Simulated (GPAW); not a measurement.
# BaFeO3 (Pm-3m) in GPAW: a series of runs, part 2 of 2

GPAW 26.7.0. The steps go on from the part before.

## Step 4: Single point, PBEsol, collinear spin, ferromagnetic start, 11.97 Å³/atom

Contents of run.py:

```python
from ase import Atoms
from ase.dft.bandgap import bandgap
from ase.io import write
from ase.units import GPa
from gpaw import GPAW, PW, setup_paths

setup_paths.insert(0, '.')

atoms = Atoms(['Ba', 'Fe', 'O', 'O', 'O'],
              cell=[[3.8592, 0.0, 0.0],
                    [0.0, 3.8592, 0.0],
                    [0.0, 0.0, 4.02]],
              scaled_positions=[[0.0, 0.0, 0.0],
                                [0.5, 0.5, 0.5],
                                [0.5, 0.0, 0.5],
                                [0.0, 0.5, 0.5],
                                [0.5, 0.5, 0.0]],
              pbc=True)
atoms.set_initial_magnetic_moments([0.0, 3.0, 0.0, 0.0, 0.0])

calc = GPAW(mode=PW(800),
            xc='PBEsol',
            kpts={'size': (6, 6, 6), 'gamma': True},
            occupations={'name': 'fermi-dirac', 'width': 0.05},
            nbands=33,
            convergence={'density': 1e-05, 'energy': 1e-05},
            maxiter=150,
            txt='gpaw.txt')
atoms.calc = calc
energy = atoms.get_potential_energy()
forces = atoms.get_forces()
stress = atoms.get_stress()
calc.write('gs.gpw')
write('result.traj', atoms)
print(f'Energy: {energy:.6f} eV')
print('Forces (eV/A):')
print(forces.round(4))
print('Stress (GPa):', (stress / GPa).round(3))
print('Moments:', calc.get_magnetic_moments().round(3))
print('Fermi level:', round(calc.get_fermi_level(), 4), 'eV')
print(f'Gap: {bandgap(calc)[0]:.4f} eV, direct: {bandgap(calc, direct=True)[0]:.4f} eV')
```

Potentials or basis: PAW data sets generated in the run's folder for this functional, pw.

On the command line:

```sh
$ gpaw-setup -f PBEsol Ba Fe O
$ OMP_NUM_THREADS=1 python run.py
```

gpaw.txt:

```text
__  _  _
 | _ |_)|_||  |
 |__||  | ||/\| - 26.7.0

Input parameters:
  mode=PW(ecut=800.0),
  convergence={'density': 1e-05, 'energy': 1e-05},
  kpts=MonkhorstPack(size=(6, 6, 6), gamma=True),
  maxiter=150,
  nbands=33,
  occupations=Occupations(name='fermi-dirac', width=0.05),
  xc=XC(name='PBEsol')

Diagonalizing LCAO Hamiltonian
Converting LCAO to pw mode
   .--------.
  /|        |
 * |        |
 | |        |
 |O|   Fe   |
 | .--O-----.
 |/    O   /
 Ba-------*

Atoms  # Å, Bohr magnetons
|   | symbol |        x |        y |        z |    initial magnetic moments |
|---|--------|----------|----------|----------|-----------------------------|
| 0 |     Ba | 0.000000 | 0.000000 | 0.000000 | ( 0.0000,  0.0000,  0.0000) |
| 1 |     Fe | 1.929600 | 1.929600 | 2.010000 | ( 0.0000,  0.0000,  3.0000) |
| 2 |      O | 1.929600 | 0.000000 | 2.010000 | ( 0.0000,  0.0000,  0.0000) |
| 3 |      O | 0.000000 | 1.929600 | 2.010000 | ( 0.0000,  0.0000,  0.0000) |
| 4 |      O | 1.929600 | 1.929600 | 0.000000 | ( 0.0000,  0.0000,  0.0000) |

Unit cell  # Å
| periodic |        x |        y |        z |  lengths |    angles |
|----------|----------|----------|----------|----------|-----------|
|      yes | 3.859200 | 0.000000 | 0.000000 | 3.859200 | 90.000000 |
|      yes | 0.000000 | 3.859200 | 0.000000 | 3.859200 | 90.000000 |
|      yes | 0.000000 | 0.000000 | 4.020000 | 4.020000 | 90.000000 |

Number of symmetries: 16
Symmetry operations  # r_c * U_cc + t_c -> r_c
|    | kind |            matrix            |
|----|------|------------------------------|
|  0 |  E   |  1, 0, 0,  0, 1, 0,  0, 0, 1 |
|  1 |  σ   |  1, 0, 0,  0, 1, 0,  0, 0,-1 |
|  2 |  σ   |  1, 0, 0,  0,-1, 0,  0, 0, 1 |
|  3 |  C2  |  1, 0, 0,  0,-1, 0,  0, 0,-1 |
|  4 |  σ   |  0, 1, 0,  1, 0, 0,  0, 0, 1 |
|  5 |  C2  |  0, 1, 0,  1, 0, 0,  0, 0,-1 |
|  6 |  C4  |  0, 1, 0, -1, 0, 0,  0, 0, 1 |
|  7 |  S4  |  0, 1, 0, -1, 0, 0,  0, 0,-1 |
|  8 |  C4  |  0,-1, 0,  1, 0, 0,  0, 0, 1 |
|  9 |  S4  |  0,-1, 0,  1, 0, 0,  0, 0,-1 |
| 10 |  σ   |  0,-1, 0, -1, 0, 0,  0, 0, 1 |
| 11 |  C2  |  0,-1, 0, -1, 0, 0,  0, 0,-1 |
| 12 |  σ   | -1, 0, 0,  0, 1, 0,  0, 0, 1 |
| 13 |  C2  | -1, 0, 0,  0, 1, 0,  0, 0,-1 |
| 14 |  C2  | -1, 0, 0,  0,-1, 0,  0, 0, 1 |
| 15 |  i   | -1, 0, 0,  0,-1, 0,  0, 0,-1 |

BZ-sampling:
[... 148 lines left out ...]

convergence criteria:
- Maximum integral of absolute [dens]ity change: 1e-05 electrons / valence electron
- Maximum [total energy] change in last 3 cyles: 1e-05 eV / valence electron
- Maximum integral of absolute [eigenst]ate change: 4e-08 eV^2 / valence electron
maximum number of iterations: 150

SCF iterations
|iter     | |      energy | eigst |  dens |  magmom |
|---------|-|-------------|-------|-------|---------|
|iter:   1| |  -41.882042 | +0.34 |       |  +3.0098|
|iter:   2| |  -39.963821 | -1.67 | -0.80 |  +3.0511|
|iter:   3| |  -38.572377 | -1.00 | -0.87 |  +3.2902|
|iter:   4| |  -37.967989 | -1.71 | -0.98 |  +3.2525|
|iter:   5| |  -37.838921 | -2.49 | -1.28 |  +3.3548|
|iter:   6| |  -37.879406 | -2.86 | -1.59 |  +3.5109|
|iter:   7| |  -37.875037 | -3.77 | -2.02 |  +3.5490|
|iter:   8| |  -37.874546 | -4.26 | -2.26 |  +3.5828|
|iter:   9| |  -37.876164 | -4.62 | -2.53 |  +3.6496|
|iter:  10| |  -37.875842 | -5.25 | -2.66 |  +3.6638|
|iter:  11| |  -37.875855c| -5.83 | -3.12 |  +3.6735|
|iter:  12| |  -37.875861c| -7.36 | -3.95 |  +3.6742|
|iter:  13| |  -37.875859c| -7.90c| -4.29 |  +3.6741|
|iter:  14| |  -37.875858c| -8.76c| -5.04c|  +3.6740|

Converged in 14 steps
Energy contributions relative to reference atoms: (reference = -261879.778437)

Energy contributions:
  Kinetic:          30.620479
  Coulomb:         -29.272309
  Zero:              0.800649
  External:          0.000000
  Xc:              -40.017082
  Entropy:          -0.015190
  Spinorbit:         0.000000
  ----------------------------
  Free energy:     -37.883453
  Extrapolated:    -37.875858

dipole moment: (-34.157026, -34.157026, -35.584881)  # |e|*Ang

Total magnetic moment: (0.000000, 0.000000, 3.674044)

Local magnetic moments
|        x |        y |        z |
|----------|----------|----------|
| 0.000000 | 0.000000 | 0.015403 |  # Ba   0
| 0.000000 | 0.000000 | 2.939247 |  # Fe   1
| 0.000000 | 0.000000 | 0.138753 |  # O    2
| 0.000000 | 0.000000 | 0.138753 |  # O    3
| 0.000000 | 0.000000 | 0.123464 |  # O    4

Fermi level: 8.372
Eigenvalues  # (at kpt = [0.000, 0.000, 0.000])
| band index |      eig [eV] | occ [0-1] |      eig [eV] | occ [0-1] |
|------------|---------------|-----------|---------------|-----------|
|          0 |       -16.689 |     1.000 |       -16.663 |     1.000 |
|        ... |               |           |               |           |
|         12 |         4.781 |     1.000 |         6.812 |     1.000 |
|         13 |         5.955 |     1.000 |         7.768 |     1.000 |
|         14 |         6.115 |     1.000 |         7.785 |     1.000 |
|         15 |         6.233 |     1.000 |         7.788 |     1.000 |
|         16 |         6.415 |     1.000 |         7.788 |     1.000 |
|         17 |         6.415 |     1.000 |         7.809 |     1.000 |
[... 8 lines left out ...]
|         26 |        16.448 |     0.000 |        16.611 |     0.000 |
|         27 |        19.087 |     0.000 |        19.833 |     0.000 |
|        ... |               |           |               |           |
|         32 |        27.417 |     0.000 |        27.958 |     0.000 |

No gap
No difference between direct/indirect transitions

Forces  # eV/Ang
|        x |        y |       z |
|----------|----------|---------|
|  0.00000 |  0.00000 | 0.00000 |  # Ba   0
|  0.00000 |  0.00000 | 0.00000 |  # Fe   1
| -0.00000 |  0.00000 | 0.00000 |  # O    2
|  0.00000 | -0.00000 | 0.00000 |  # O    3
| -0.00000 | -0.00000 | 0.00000 |  # O    4

Stress tensor  # eV/Ang^3
|         x |         y |        z |
|-----------|-----------|----------|
| -0.013745 |  0.000000 | 0.000000 |
|  0.000000 | -0.013745 | 0.000000 |
|  0.000000 |  0.000000 | 0.017569 |

# Writing to gs.gpw (mode='')
```

Hardware: 1 thread of Arm Neoverse V1, shared host.

Results:

```
Free energy            : -37.8835 eV
Pressure               : 0.5 GPa
Band gap on the k mesh : none (metal or under the smearing width)
Net moment             : 3.67 μB per cell
Site moments           : Ba +0.02; Fe +2.94; O +0.14, +0.12 μB
```

Caveat: the density grid can change from cell to cell, which puts small steps into energies and stress; a cell with one magnetic atom can't hold antiferromagnetic order, which such compounds often take; semilocal functionals often make such compounds metallic where correlation or magnetic order opens a gap, which also shifts bond lengths.

## Step 5: Single point, PBEsol, collinear spin, ferromagnetic start, 12.48 Å³/atom

Changes to run.py since step 4:

```diff
@@ -9,4 +9,4 @@
 atoms = Atoms(['Ba', 'Fe', 'O', 'O', 'O'],
-              cell=[[3.8592, 0.0, 0.0],
-                    [0.0, 3.8592, 0.0],
+              cell=[[3.9396, 0.0, 0.0],
+                    [0.0, 3.9396, 0.0],
                     [0.0, 0.0, 4.02]],
```

On the command line:

```sh
$ gpaw-setup -f PBEsol Ba Fe O
$ OMP_NUM_THREADS=1 python run.py
```

Hardware: 1 thread of Arm Neoverse V1, shared host.

Results (log left out):

| Item | Value |
| --- | --- |
| Free energy | -37.8667 eV |
| Pressure | -5.4 GPa |
| Band gap on the k mesh | none (metal or under the smearing width) |
| Net moment | 3.82 μB per cell |
| Site moments | Ba +0.01; Fe +3.07; O +0.14, +0.13 μB |

Caveat: the density grid can change from cell to cell, which puts small steps into energies and stress; a cell with one magnetic atom can't hold antiferromagnetic order, which such compounds often take; semilocal functionals often make such compounds metallic where correlation or magnetic order opens a gap, which also shifts bond lengths.

## Step 6: The reference run

An earlier run on the cell as given: functional PBEsol; potentials or basis PAW data sets generated in the run's folder for this functional; cutoff 800 eV; basis pw; k mesh 7 × 7 × 7; occupations fermi-dirac, width 0.05 eV; collinear spin, ferromagnetic start; starting moments [0.0, 3.0, 0.0, 0.0, 0.0] μB.

* Pressure: -10.5 GPa
* Band gap on the k mesh: none (metal or under the smearing width)
* Net moment: 3.86 μB per cell
* Site moments: Ba +0.01; Fe +3.13; O +0.13 μB

## Step 7: Summary

```tsv
task	level	potentials or basis	k mesh	band path	band points	pressure (GPa)	moment (μB)
band structure	PBEsol	PAW data sets generated in the run's folder for this functional, pw	6 × 6 × 6	GXMGRX,MR	80	-10.5	3.84
band structure	LDA	the program's PAW data sets (release 1.2.1) made for this functional, pw	6 × 6 × 6	GXMGRX,MR	80	-16.0	3.83
single point	PBEsol	PAW data sets generated in the run's folder for this functional, pw	7 × 7 × 7	-	-	-10.5	3.86
```

Alike in all rows: spin collinear, ferromagnetic start; cell as given; cutoff (eV) 800; smearing fermi-dirac 0.05 eV.

Caveats: a cell with one magnetic atom can't hold antiferromagnetic order, which such compounds often take; semilocal functionals often make such compounds metallic where correlation or magnetic order opens a gap, which also shifts bond lengths; spin-orbit coupling is left out, which moves the levels of the heavy elements (some runs).

Total energies depend on the potentials used, so only differences within one code and one set of settings carry meaning.
